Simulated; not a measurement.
**HfI4 — I-127 nuclear quadrupole resonance**

Cell: a computed structure from the Materials Project (it need not be an observed phase) whose atoms were relaxed with r2SCAN, the cell held.

Space group C2/c (No. 15); a = 12.1837, b = 12.1484, c = 13.0725 Å, β = 116.06°.

| site | Wyckoff | site symmetry | x | y | z |
| --- | --- | --- | --- | --- | --- |
| Hf | 8f | 1 | 0.5759 | 0.3636 | 0.6245 |
| I5 | 8f | 1 | 0.5602 | 0.3875 | 0.1174 |
| I6 | 8f | 1 | 0.8327 | 0.1161 | 0.1332 |
| I8 | 8f | 1 | 0.3029 | 0.1217 | 0.1376 |
| I11 | 8f | 1 | 0.4480 | 0.8576 | 0.3886 |

One atom of each set is listed; the run and its k-mesh use a cell of 20 atoms with edges of 8.60, 8.60, 13.07 Å.

Level of theory: DFT, r2SCAN, plane waves and PAW, scalar-relativistic, 500 eV cutoff, Γ-centred 4×4×3 k-points, Fermi–Dirac smearing 0.01 eV.

I-127: I = 5/2, Q = -688.2 mb (year-2017 value). Static lattice, zero field.

Question: Predict the zero-field I-127 lines of each site.

Answer: For I = 5/2 and η = 0 the lines are 3|C_Q|/20 and twice that; η pulls their ratio below 2.

```json
{"site": "I5", "atoms": "4", "V_zz (10²¹ V/m²)": "-26.8", "C_Q (MHz)": "445", "η": "0.50", "line frequencies (MHz)": "82.8, 128.0"}
{"site": "I6", "atoms": "4", "V_zz (10²¹ V/m²)": "-26.5", "C_Q (MHz)": "441", "η": "0.50", "line frequencies (MHz)": "82.2, 126.6"}
{"site": "I8", "atoms": "4", "V_zz (10²¹ V/m²)": "19.65", "C_Q (MHz)": "-327", "η": "0.46", "line frequencies (MHz)": "59.2, 94.5"}
{"site": "I11", "atoms": "4", "V_zz (10²¹ V/m²)": "19.28", "C_Q (MHz)": "-321", "η": "0.41", "line frequencies (MHz)": "56.1, 93.3"}
```

At I5 and I6 V_zz stands upright on the plane of its two bonds (within 4°) in each case. At I8 and I11 V_zz points along its bond to Hf (within 4°) in each case.

Without spin–orbit coupling the gradients at and beside Hf and I can be off by some per cent, at some sites by more. With these PAW files V_zz is typically within 2 to 3 % of all-electron values, but misses above 10 % occur on I.

The relaxation (3 steps) took 16 min of wall time (62 min of CPU time) and 7.5 GiB at its peak, on 4 threads of Arm Neoverse N1 (aarch64; 36 cores open to the job, memory cap 8.0 GiB, no GPU), a shared host with a load of 0.9 a core.
